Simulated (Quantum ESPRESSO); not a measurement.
# TaRu (Cmmm) in Quantum ESPRESSO: further runs, part 2 of 3

Quantum ESPRESSO 7.5. The steps go on from the part before.

## Step 3: Wannier functions, PBEsol

pw.in reads:

```
&CONTROL
  calculation = 'scf'
  prefix = 'pwscf'
  outdir = './tmp'
  pseudo_dir = './pseudo'
  tprnfor = .true.
  tstress = .true.
  disk_io = 'low'
/
&SYSTEM
  ibrav = 0
  celldm(1) = 8
  nat = 2
  ntyp = 2
  ecutwfc = 56
  ecutrho = 448
  nbnd = 22
  occupations = 'smearing'
  smearing = 'fd'
  degauss = 0.00367493
/
&ELECTRONS
  conv_thr = 4d-10
  electron_maxstep = 120
  mixing_beta = 0.5
/
ATOMIC_SPECIES
Ta   180.9479 ta_pbesol_v1.uspp.F.UPF
Ru   101.0700 ru_pbesol_v1.2.uspp.F.UPF
CELL_PARAMETERS alat
  0.3907296945898  -0.5531259074829   0.0000000000000
  0.3907296945898   0.5531259074829   0.0000000000000
  0.0000000000000   0.0000000000000   0.9832299356054
ATOMIC_POSITIONS crystal
Ta     0.5000000000    0.5000000000    0.5000000000
Ru     0.0000000000    0.0000000000    0.0000000000
K_POINTS automatic
8 8 6 0 0 0
```

nscf.in is that of step 2.

pw2wan.in reads:

```
&INPUTPP
  prefix = 'pwscf'
  outdir = './tmp'
  seedname = 'w'
  write_mmn = .true.
  write_amn = .true.
/
```

bands.in is that of step 2.

Changes to w.win since step 2:

```diff
@@ -3,3 +3,3 @@
 guiding_centres = true
-dis_froz_max = 22.48
+dis_froz_max = 23.48
 dis_num_iter = 600
@@ -7,3 +7,3 @@
 dis_conv_tol = 1.0d-9
-num_iter = 1200
+num_iter = 0
 search_shells = 100
```

Potentials or basis: GBRV 1.5 PBEsol.

Run with:

```sh
$ OMP_NUM_THREADS=1 pw.x -in pw.in > pw.out
$ OMP_NUM_THREADS=1 pw.x -in nscf.in > nscf.out
$ wannier90.x -pp w
$ OMP_NUM_THREADS=1 pw2wannier90.x -in pw2wan.in > pw2wan.out
$ wannier90.x w
$ OMP_NUM_THREADS=1 pw.x -in bands.in > bands.out
```

pw.out:

```text
This program is part of the open-source Quantum ESPRESSO suite
     for quantum simulation of materials; please cite
[... 9 lines left out ...]
     --------------------
     sticks:   dense  smooth     PW     G-vecs:    dense   smooth      PW
     Sum         981     487    165                34769    12295    2329

     Using Slab Decomposition

     bravais-lattice index     =            0
     lattice parameter (alat)  =       8.0000  a.u.
     unit-cell volume          =     217.5983 (a.u.)^3
     number of atoms/cell      =            2
     number of atomic types    =            2
     number of electrons       =        29.00
     number of Kohn-Sham states=           22
     kinetic-energy cutoff     =      56.0000  Ry
     charge density cutoff     =     448.0000  Ry
     scf convergence threshold =      4.0E-10
     mixing beta               =       0.5000
     number of iterations used =            8  plain     mixing
     Exchange-correlation= SLA  PW   PSX  PSC
                           (   1   4  10   8   0   0   0)

     celldm(1)=   8.000000  celldm(2)=   0.000000  celldm(3)=   0.000000
     celldm(4)=   0.000000  celldm(5)=   0.000000  celldm(6)=   0.000000

     crystal axes: (cart. coord. in units of alat)
               a(1) = (   0.390730  -0.553126   0.000000 )
               a(2) = (   0.390730   0.553126   0.000000 )
               a(3) = (   0.000000   0.000000   0.983230 )

     reciprocal axes: (cart. coord. in units 2 pi/alat)
               b(1) = (  1.279657 -0.903953  0.000000 )
               b(2) = (  1.279657  0.903953 -0.000000 )
               b(3) = ( -0.000000  0.000000  1.017056 )

     PseudoPot. # 1 for Ta read from file:
     ta_pbesol_v1.uspp.F.UPF
     Pseudo is Ultrasoft + core correction, Zval = 13.0
     Generated by new atomic code, or converted to UPF format
     Using radial grid of  921 points,  7 beta functions with:
                l(1) =   0
                l(2) =   0
                l(3) =   1
                l(4) =   1
                l(5) =   2
                l(6) =   2
                l(7) =   3
     Q(r) pseudized with  6 coefficients,  rinner =    1.300   1.300   1.300
                                                       1.300   1.300   1.300
                                                       1.300

     PseudoPot. # 2 for Ru read from file:
     ru_pbesol_v1.2.uspp.F.UPF
     Pseudo is Ultrasoft + core correction, Zval = 16.0
     Generated by new atomic code, or converted to UPF format
     Using radial grid of  967 points,  6 beta functions with:
                l(1) =   0
                l(2) =   0
                l(3) =   1
                l(4) =   1
                l(5) =   2
                l(6) =   2
     Q(r) pseudized with  8 coefficients,  rinner =    1.300   1.300   1.300
                                                       1.300   1.300

     atomic species   valence    mass     pseudopotential
     Ta               13.00   180.94790     Ta( 1.00)
     Ru               16.00   101.07000     Ru( 1.00)

      8 Sym. Ops., with inversion, found

   Cartesian axes

     site n.     atom                  positions (alat units)
         1        Ta     tau(   1) = (   0.3907297   0.0000000   0.4916150  )
         2        Ru     tau(   2) = (   0.0000000   0.0000000   0.0000000  )

     number of k points=    84  Fermi-Dirac smearing, width (Ry)=  0.0037
                       cart. coord. in units 2pi/alat
        k(    1) = (   0.0000000   0.0000000   0.0000000), wk =   0.0052083
        k(    2) = (   0.0000000   0.0000000   0.1695093), wk =   0.0104167
        k(    3) = (   0.0000000   0.0000000   0.3390187), wk =   0.0104167
        k(    4) = (   0.0000000   0.0000000  -0.5085280), wk =   0.0052083
        k(    5) = (   0.1599571   0.1129942   0.0000000), wk =   0.0208333
        k(    6) = (   0.1599571   0.1129942   0.1695093), wk =   0.0416667
[... 76 lines left out ...]
        k(   83) = (  -1.2796570   0.0000000   0.3390187), wk =   0.0104167
        k(   84) = (  -1.2796570   0.0000000  -0.5085280), wk =   0.0052083

     Dense  grid:    34769 G-vectors     FFT dimensions: (  40,  40,  54)

     Smooth grid:    12295 G-vectors     FFT dimensions: (  25,  25,  40)

     Initial potential from superposition of free atoms

     starting charge      27.9990, renormalised to      29.0000

     negative rho (up, down):  1.700E-01 0.000E+00
     Starting wfcs are   26 randomized atomic wfcs

     Self-consistent Calculation

     iteration #  1     ecut=    56.00 Ry     beta= 0.50
     Davidson diagonalization with overlap
     ethr =  1.00E-02,  avg # of iterations =  3.2

     negative rho (up, down):  1.699E-01 0.000E+00
[... 85 lines left out ...]
     iteration # 11     ecut=    56.00 Ry     beta= 0.50
     Davidson diagonalization with overlap
     ethr =  3.53E-12,  avg # of iterations =  2.5

     negative rho (up, down):  1.715E-01 0.000E+00

     End of self-consistent calculation

          k = 0.0000 0.0000 0.0000 (  1567 PWs)   bands (ev):

   -52.1346 -47.4292 -22.2493 -22.0512 -21.8779 -13.9729 -13.5421 -13.3968
    12.2573  15.0330  16.8396  17.8209  18.8784  20.1522  20.1818  21.4703
    22.9350  24.0236  24.1996  26.5066  31.5932  33.0823
[... 273 lines left out ...]
   -52.1260 -47.4172 -22.2182 -22.0706 -21.9331 -14.0095 -13.6167 -13.5470
    14.0872  15.8162  17.7026  18.4433  18.5895  18.9173  19.9074  20.2277
    21.7166  22.8022  23.6087  24.4531  34.0056  36.4642

          k = 0.0000-0.2260-0.5085 (  1546 PWs)   bands (ev):

   -52.1256 -47.4179 -22.2114 -22.0694 -21.9331 -14.0284 -13.6215 -13.5466
    14.8534  15.6661  17.8616  18.4162  19.0474  19.1816  19.2017  20.1401
    21.1019  22.5891  22.7497  24.2631  35.5925  35.7369

          k = 0.6398 0.0000 0.0000 (  1553 PWs)   bands (ev):
[... 109 lines left out ...]
   -52.1078 -47.3828 -22.1961 -22.1255 -22.0646 -13.9491 -13.8987 -13.7606
    15.4183  16.5420  17.1226  18.1104  18.1200  18.9355  19.9924  21.5777
    22.0837  23.1786  23.2571  25.2821  34.7029  34.8862

          k = 0.0000-0.4520-0.5085 (  1538 PWs)   bands (ev):

   -52.1075 -47.3834 -22.1908 -22.1242 -22.0646 -13.9646 -13.8988 -13.7658
    15.9832  16.5562  17.6113  18.1946  18.7774  18.8985  18.9205  21.3964
    22.0450  22.0958  23.1023  24.9367  34.5477  35.5764

          k = 0.9597-0.0000 0.0000 (  1532 PWs)   bands (ev):
[... 13 lines left out ...]
   -52.0876 -47.3446 -22.2199 -22.1905 -22.1756 -14.2269 -13.9885 -13.8677
    16.3834  16.4917  16.7825  17.7792  17.9106  19.2093  21.5509  21.7654
    23.8600  23.8771  27.8605  29.0553  29.7644  30.2618

          k = 0.9597-0.0000-0.5085 (  1554 PWs)   bands (ev):

   -52.0875 -47.3448 -22.2209 -22.1899 -22.1777 -14.2285 -13.9829 -13.8705
    16.9346  17.1275  17.2034  17.2996  17.6706  18.1192  21.4249  21.8410
    23.7159  23.9047  28.4244  28.7268  30.2860  30.8348

          k =-0.1600-0.7910 0.0000 (  1533 PWs)   bands (ev):
[... 37 lines left out ...]
   -52.0897 -47.3483 -22.1937 -22.1799 -22.1734 -14.2355 -13.9006 -13.8892
    16.1261  16.3201  16.4539  17.7493  18.0961  20.1606  20.4869  22.4689
    22.7042  24.4438  24.9962  26.2385  31.5544  33.4689

          k = 0.0000-0.6780-0.5085 (  1542 PWs)   bands (ev):

   -52.0894 -47.3488 -22.1932 -22.1785 -22.1694 -14.2368 -13.9061 -13.9028
    16.6590  16.6728  17.2279  17.3414  18.5201  19.2615  20.1510  21.6368
    22.1559  24.6814  24.9281  25.8787  32.0584  33.8846

          k =-1.2797 0.0000 0.0000 (  1502 PWs)   bands (ev):

   -52.0829 -47.3326 -22.2487 -22.2068 -22.1747 -14.3638 -13.9402 -13.8259
    14.9802  15.1278  15.3979  16.3886  20.9940  21.5789  22.3726  23.5597
    24.5092  25.7477  27.0400  28.0078  29.1822  30.0555

          k =-1.2797 0.0000 0.1695 (  1530 PWs)   bands (ev):

   -52.0827 -47.3331 -22.2480 -22.2053 -22.1711 -14.3662 -13.9460 -13.8389
    15.3110  15.3719  15.5979  16.7114  20.0087  21.5909  21.7146  24.0380
    24.1014  24.6609  27.0111  29.1898  29.1921  29.6053

          k =-1.2797 0.0000 0.3390 (  1534 PWs)   bands (ev):

   -52.0821 -47.3339 -22.2464 -22.2023 -22.1638 -14.3708 -13.9574 -13.8648
    15.9760  16.1639  16.1792  17.6028  18.5471  20.2954  21.6150  21.9085
    22.9088  26.3458  26.9531  28.2843  29.0827  30.8147

          k =-1.2797 0.0000-0.5085 (  1544 PWs)   bands (ev):

   -52.0819 -47.3344 -22.2456 -22.2008 -22.1602 -14.3732 -13.9632 -13.8777
    16.3768  16.8251  16.8642  17.5441  18.4173  19.3876  20.6332  21.6273
    22.2136  26.9240  27.2849  28.0081  28.8397  30.7847

     the Fermi energy is    20.4812 ev

!    total energy              =    -336.01590605 Ry
     estimated scf accuracy    <          3.9E-10 Ry
     smearing contrib. (-TS)   =      -0.00145143 Ry
     internal energy E=F+TS    =    -336.01445462 Ry

     The total energy is F=E-TS. E is the sum of the following terms:
     one-electron contribution =     -60.01534258 Ry
     hartree contribution      =      47.16693453 Ry
     xc contribution           =     -67.76019707 Ry
     ewald contribution        =    -255.40584950 Ry

     convergence has been achieved in  11 iterations

     negative rho (up, down):  1.715E-01 0.000E+00

     Forces acting on atoms (cartesian axes, Ry/au):

     atom    1 type  1   force =     0.00000000    0.00000000    0.00000000
     atom    2 type  2   force =     0.00000000    0.00000000    0.00000000

     Total force =     0.000000     Total SCF correction =     0.000000

     Computing stress (Cartesian axis) and pressure

     negative rho (up, down):  1.715E-01 0.000E+00
          total   stress  (Ry/bohr**3)                   (kbar)     P=      -89.80
  -0.00056152  -0.00000000   0.00000000          -82.60       -0.00        0.00
  -0.00000000  -0.00064917   0.00000000           -0.00      -95.50        0.00
   0.00000000   0.00000000  -0.00062068            0.00        0.00      -91.31

=------------------------------------------------------------------------------=
   JOB DONE.
=------------------------------------------------------------------------------=
```

Wall time 4.9 min (1 thread of Intel Xeon Platinum 8259CL at 2.50GHz (Skylake/Cascade Lake), shared host); peak memory 0.3 GiB.

Results:

```
Free energy                   : -4571.7293 eV
Pressure                      : -9.0 GPa
Band gap on the k mesh        : none (metal or under the smearing width)
Total Wannier spread          : 31.13 Å² over 18 functions
RMS miss of the Wannier bands : 0.015 eV
```

Stress tensor (GPa, compression positive):
```
-8.26  0.00  0.00
 0.00 -9.55  0.00
 0.00  0.00 -9.13
```

Levels at the corners of the path, in eV from the Fermi level:
```
point  band 11  band 12  band 13  band 14  band 15  band 16  band 17  band 18
    Γ    -3.64    -2.66    -1.60    -0.33    -0.30     0.99     2.45     3.54
    X    -4.37    -3.71    -1.54     1.26     1.56     2.45     2.97     3.23
    S    -3.06    -2.63    -1.87    -1.52    -0.74     0.01     2.85     3.44
    R    -3.41    -3.05    -0.29     0.59     0.87     1.22     2.33     3.67
    A    -3.27    -3.18    -2.81    -2.36     0.94     1.36     3.24     3.42
    Z    -3.01    -1.88    -1.32    -1.02    -0.72    -0.49     0.06     2.36
    Γ    -3.64    -2.66    -1.60    -0.33    -0.30     0.99     2.45     3.54
    Y    -5.08    -4.09     0.51     1.10     1.89     3.08     4.03     5.27
   X1    -4.37    -3.71    -1.54     1.26     1.56     2.45     2.97     3.23
   A1    -3.27    -3.18    -2.81    -2.36     0.94     1.36     3.24     3.42
    T    -3.62    -2.94    -2.06    -1.09     0.15     1.15     1.73     6.44
    Y    -5.08    -4.09     0.51     1.10     1.89     3.08     4.03     5.27
    Z    -3.01    -1.88    -1.32    -1.02    -0.72    -0.49     0.06     2.36
    T    -3.62    -2.94    -2.06    -1.09     0.15     1.15     1.73     6.44
```

Wannier functions:
| function | nearest atom | distance (Å) | spread (Å²) | on-site energy from the reference level (eV) |
| --- | --- | --- | --- | --- |
| 1 | 1 Ta | 0.00 | 2.57 | 6.75 |
| 2 | 1 Ta | 0.00 | 3.06 | 14.21 |
| 3 | 1 Ta | 0.00 | 2.94 | 13.49 |
| 4 | 1 Ta | 0.00 | 2.87 | 13.01 |
| 5 | 1 Ta | 0.00 | 1.09 | 2.27 |
| 6 | 1 Ta | 0.00 | 1.04 | 2.64 |
| 7 | 1 Ta | 0.00 | 1.32 | 1.76 |
| 8 | 1 Ta | 0.00 | 1.28 | 1.89 |
| 9 | 1 Ta | 0.00 | 1.07 | 2.26 |
| 10 | 2 Ru | 0.00 | 2.28 | 6.95 |
| 11 | 2 Ru | 0.00 | 2.58 | 13.22 |
| 12 | 2 Ru | 0.00 | 2.47 | 12.32 |
| 13 | 2 Ru | 0.00 | 2.53 | 11.87 |
| 14 | 2 Ru | 0.00 | 0.80 | -1.15 |
| 15 | 2 Ru | 0.00 | 0.76 | -0.99 |
| 16 | 2 Ru | 0.00 | 0.83 | -1.21 |
| 17 | 2 Ru | 0.00 | 0.83 | -1.10 |
| 18 | 2 Ru | 0.00 | 0.80 | -1.06 |

Parts of the spread (Å²): invariant 18.32, diagonal 0.000, off-diagonal 12.81, total 31.13. Against the direct bands the interpolation misses by 15 meV (root mean square) and 125 meV at most, for states up to 1 eV over the reference level.

Caveat: spin-orbit coupling is left out, which moves the levels of the heavy elements.

(Continued in part 3 of 3.)
